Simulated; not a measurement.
## ZrS$_{2}$: random displacements

Theory: DFT PBEsol, scalar-relativistic, plane waves, PAW. The runs took a 420 eV cutoff, a Γ-centred 6×6×6 mesh and Gaussian smearing (0.05 eV). No spin polarisation. Energies are free energies at this smearing, counted from the undisturbed cell; pressure is positive in compression.

Reference structure (as given, not relaxed at this level):

```
Zr S
1.0
    -3.63000    0.00000    5.85000
    -3.63000    0.00000   -5.85000
     3.63000   -6.28734    0.00000
Zr S
4 8
Direct
  0.50000 0.50000 0.50000
  0.50000 0.50000 0.00000
  0.00000 0.00000 0.50000
  0.00000 0.00000 0.00000
  0.45793 0.20873 0.16667
  0.45793 0.20873 0.66667
  0.95793 0.70873 0.16667
  0.95793 0.70873 0.66667
  0.54207 0.79127 0.33333
  0.54207 0.79127 0.83333
  0.04207 0.29127 0.33333
  0.04207 0.29127 0.83333
```

The cell holds layers and no dispersion correction was added, so their binding is poorly described.

The atoms are displaced (Å, in the unstrained cell):

```csv
atom,ux,uy,uz
Zr1,-0.063,-0.060,0.185
Zr2,0.060,0.016,-0.008
Zr3,0.108,-0.124,-0.178
Zr4,0.096,0.165,-0.168
S5,0.181,-0.263,-0.300
S6,0.162,0.133,0.134
S7,-0.018,0.107,0.029
S8,-0.009,0.047,-0.199
S9,-0.151,0.054,0.165
S10,-0.022,-0.009,0.302
S11,-0.292,-0.058,-0.108
S12,-0.053,-0.008,0.145
```

The cell is not strained.

Question: What are the energy change, the stress and the forces?

Answer: ΔE = 361.0 meV/atom; stress (xx, yy, zz, yz, xz, xy; compression positive) (10.50, 13.15, 9.64, 1.29, -5.97, 5.13) GPa; gap on the mesh 0.83 eV.
```csv
atom,Fx (eV/Å),Fy,Fz
Zr1,2.89,-0.92,-2.79
Zr2,-1.20,-0.80,3.01
Zr3,-3.70,2.69,2.11
Zr4,-2.34,-5.05,2.42
S5,-0.16,5.30,3.58
S6,-0.38,-0.77,-0.97
S7,0.02,-0.10,-0.67
S8,-1.91,-1.28,3.10
S9,1.79,0.67,-2.31
S10,3.66,1.09,-4.66
S11,1.23,0.10,0.26
S12,0.11,-0.93,-3.08
```

Cost: 1 run of about 4.4 core-minutes, on Intel Xeon Processor @ 2.50GHz (Skylake/Cascade Lake) (shared hosts).